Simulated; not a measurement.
# Sr5Al9: Coordination and Al-27 quadrupole coupling

Cell: a Materials Project structure (computed, not necessarily an observed phase), atoms as given.

Space group R-3m:H (No. 166); a = 5.8538, c = 35.6239 Å, γ = 120.00°.

| site | Wyckoff | site symmetry | x | y | z |
| --- | --- | --- | --- | --- | --- |
| Sr1 | 3b | -3m | 0.0000 | 0.0000 | 0.5000 |
| Sr2 | 6c | 3m | 0.0000 | 0.0000 | 0.7830 |
| Sr4 | 6c | 3m | 0.0000 | 0.0000 | 0.6831 |
| Al6 | 3a | -3m | 0.0000 | 0.0000 | 0.0000 |
| Al7 | 6c | 3m | 0.0000 | 0.0000 | 0.8760 |
| Al9 | 18h | .m | 0.1634 | 0.3268 | 0.6008 |

One atom of each set is listed; the run and its k-mesh use a cell of 14 atoms with edges of 12.35, 12.35, 12.35 Å.

Method: Kohn–Sham DFT, r2SCAN, plane waves and PAW (field gradients read without the response of the frozen cores, which leaves them typically 4 to 6 % off), scalar-relativistic, 500 eV cutoff, Γ-centred 7×7×7 k-points, Fermi–Dirac smearing 0.05 eV.

Q(Al-27) = 146.6 mb.

Problem. Rank these Al sites by |C_Q|, smallest first.
A. Al9: 6 Al at 2.69–2.98 Å, 5 Sr at 3.37–3.44 Å
B. Al7: 3 Al at 2.69 Å; also 1 Sr at 3.31 Å
C. Al6: 6 Al at 2.91 Å, 6 Sr at 3.43 Å

Solution. C (0.956 MHz, η = 0.00), B (2.00 MHz, η = 0.00), A (4.79 MHz, η = 0.50).

An axis of threefold or higher order runs through Al6 and Al7, so V_zz lies along it and η is zero.

The run finds no gap above 0.1 eV (a metal, or nearly one), so the gradients can move by 10 % or more with the k-mesh. Without spin–orbit coupling (the program notes it for Sr) the gradients can shift by some per cent, and by up to a factor of two, as the program warns.

Time and hardware: the run behind this (14 atoms in its input) took 87 s (wall time) on one thread of Intel Xeon Platinum 8488C (Sapphire Rapids), with a peak memory of 1.7 GiB. The command was `dft run input.yaml --threads 1 --pin off --max-ram 3072MiB --backend cpu --events-out ev --progress --plain --runs-dir out`. The host was shared, and the program was a development build.
